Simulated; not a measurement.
The system is ScGa3.

```
CELL_PARAMETERS angstrom
4.09500 0.00000 0.00000
0.00000 4.09500 0.00000
0.00000 0.00000 4.09500
ATOMIC_POSITIONS crystal
Ga 0.50000 0.50000 0.00000
Ga 0.50000 0.00000 0.50000
Ga 0.00000 0.50000 0.50000
Sc 0.00000 0.00000 0.00000
```

Program: an electronic-structure code. Alike in all runs: potentials or basis built-in PAW; no spin polarisation; cell as given; k mesh 7 × 7 × 7; cutoff (eV) 420.

Problem. Order these runs on this cell by their pressure, lowest first.
A. level RPBE; smearing gaussian 0.02 eV
B. level revPBE+D3(BJ); smearing methfessel-paxton 0.2 eV
C. level PBE; smearing gaussian 0.05 eV

Solution. B (-3.8 GPa), C (1.3 GPa), A (3.6 GPa).

Caveats: the PAW data sets come from PBE, with cores solved anew for the run's functional, which leaves a small shift of forces and pressure (some runs); pairwise dispersion overbinds metals, which lowers pressure and volume (some runs).

Time and hardware: 3 timed runs behind this (inputs of 4 atoms) took 0.89 to 6.8 s of wall time each, on 2 threads of Intel Xeon 6975P-C (Granite Rapids) or Intel Xeon Platinum 8488C (Sapphire Rapids). The hosts were shared, and the program was a development build.
